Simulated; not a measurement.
Run this with the program, Python API and show what comes out.

The script, `run_terms.py`:
```python
'''Taking single terms out of the free energy of Sr2HN.'''

import warnings

import dft

SETTINGS = {
    'occupations': 'fixed',
}


def main() -> None:
    warnings.simplefilter('ignore', dft.DeckWarning)

    xtal = (
        dft.Lattice.from_parameters(6.675783, 6.675783, 6.675783, alpha=33.19203, beta=33.19203, gamma=33.19203)
        .atom('Sr', [0.761256, 0.761256, 0.761256])
        .atom('Sr', [0.238744, 0.238744, 0.238744])
        .atom('H', [0.0, 0.0, 0.0])
        .atom('N', [0.5, 0.5, 0.5])
    )

    calculation = xtal.calculation()
    calculation = calculation.kpoints(6).occupations(SETTINGS['occupations'])
    with_term = calculation.functional('pbesol', dispersion='d3bjatm').basis(420).cutoff_correction(670).run(threads=1, backend='cpu').report
    without = calculation.functional('pbesol').basis(420).run(threads=1, backend='cpu').report
    finer = calculation.functional('pbesol').basis(670).run(threads=1, backend='cpu').report
    removed = dft.free_energy_without(with_term, dft.EnergyTerm.DISPERSION)
    print(f'dispersion term            {with_term["components"]["e_disp"]:.5f} eV')
    print(f'F less dispersion          {removed:.5f} eV, run without it {without["free_energy_ev"]:.5f} eV')
    print(f'F less smearing term       {dft.free_energy_without(without, dft.EnergyTerm.SMEARING):.5f} eV')
    print(f'estimated gain to 670 eV   {with_term["cutoff_correction"]["energy_ev"]:.5f} eV, found {finer["free_energy_ev"] - without["free_energy_ev"]:.5f} eV')


if __name__ == '__main__':
    main()
```

```console
$ python run_terms.py
dispersion term            -0.82591 eV
F less dispersion          -7381.27775 eV, run without it -7381.27775 eV
F less smearing term       -7381.27775 eV
estimated gain to 670 eV   -0.00692 eV, found -0.00699 eV
```

Reading the output:
- Absolute energies stand on the zero of these potentials, so only differences at equal settings mean something. A total without «per atom» is that of the whole cell that was run.
- The structure comes from a database of computed cells and needn't be a stable or known phase.
- Timing: 7.9 s on 1 thread of Arm Neoverse V2 (shared host), peak memory 0.44 GiB.
